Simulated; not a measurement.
CO on the (100) surface of ZrN, space group Fm-3m (No. 225) (top face towards +c; held atoms: 1, 2, 3, 4, 5, 6, 7, 8), one molecule per 41.6 Å². Starting structure (flat, lowest atom C over a top N site; the molecule's atoms stand last):

```yaml
crystal:
  lattice:
    - [6.44759, 0.00000, 0.00000]
    - [0.00000, 6.44759, 0.00000]
    - [0.00000, 0.00000, 22.55914]
  atoms:
    - { symbol: Zr, position: [0.25000, 0.25000, 0.35462] }
    - { symbol: Zr, position: [0.25000, 0.75000, 0.35462] }
    - { symbol: Zr, position: [0.75000, 0.25000, 0.35462] }
    - { symbol: Zr, position: [0.75000, 0.75000, 0.35462] }
    - { symbol: N, position: [0.50000, 0.50000, 0.35462] }
    - { symbol: N, position: [0.50000, 0.00000, 0.35462] }
    - { symbol: N, position: [0.00000, 0.50000, 0.35462] }
    - { symbol: N, position: [0.00000, 0.00000, 0.35462] }
    - { symbol: Zr, position: [0.50000, 0.50000, 0.45395] }
    - { symbol: Zr, position: [0.50000, 0.00000, 0.45395] }
    - { symbol: Zr, position: [0.00000, 0.50000, 0.45395] }
    - { symbol: Zr, position: [0.00000, 0.00000, 0.45395] }
    - { symbol: N, position: [0.75000, 0.75000, 0.45227] }
    - { symbol: N, position: [0.75000, 0.25000, 0.45227] }
    - { symbol: N, position: [0.25000, 0.75000, 0.45227] }
    - { symbol: N, position: [0.25000, 0.25000, 0.45227] }
    - { symbol: Zr, position: [0.75000, 0.75000, 0.54968] }
    - { symbol: Zr, position: [0.75000, 0.25000, 0.54968] }
    - { symbol: Zr, position: [0.25000, 0.75000, 0.54968] }
    - { symbol: Zr, position: [0.25000, 0.25000, 0.54968] }
    - { symbol: N, position: [0.00000, 0.00000, 0.55853] }
    - { symbol: N, position: [0.00000, 0.50000, 0.55853] }
    - { symbol: N, position: [0.50000, 0.00000, 0.55853] }
    - { symbol: N, position: [0.50000, 0.50000, 0.55853] }
    - { symbol: C, position: [0.00000, 0.00000, 0.67378] }
    - { symbol: O, position: [0.97310, 0.82367, 0.67378] }
```

The calculation used DFT PBE+D3(BJ), scalar-relativistic, plane waves, PAW. Settings: cutoff 420 eV, Γ-centred mesh 3×3×1 on the computed 26-atom cell, Gaussian smearing of 0.10 eV; no spin polarisation. A dipole correction removes the field between periodic images along c.

E_ads is per molecule, from the clean relaxed slab and the free relaxed molecule; negative means bound; no zero-point or thermal terms, forces under 0.04 eV/Å, and the free molecule is spin-polarised where open-shell. Heights count from the highest slab atom.

(1) How strongly does it adsorb?

(2) Does the molecule survive, and how close does it come to the surface?

(3) How does the dipole along +c change?

Each end is the local minimum that its start leads to.

In some of the runs charge leaks into the vacuum, so their work functions can be off.

## Answers

(1) -0.99 eV.

(2) It stays whole. Its lowest atom lies 2.22 Å over the highest slab atom; shortest contacts C–Zr 2.29 Å.

(3) The dipole changes by -0.193 e·Å a cell.

Wall time of the runs, where recorded: PBE+D3(BJ) cell relaxation (2 atoms), 3.6 s on 4 threads; PBE+D3(BJ) single point (3 runs, 2 to 26 atoms), 3.9 to 39 s each on 4 threads; PBE+D3(BJ) relaxation (4 runs, 2 to 26 atoms), 44 s to 17 min each on 1 to 4 threads. They ran on various Arm Neoverse and Intel Xeon processors (where recorded). Launch command of the longest: `dft run input.yaml --threads 4 --pin off --max-ram 10240MiB --backend cpu --events-out ev --progress --plain --runs-dir out`. Each time covers all that its run computed. Some hosts were shared, and the program was a development build.
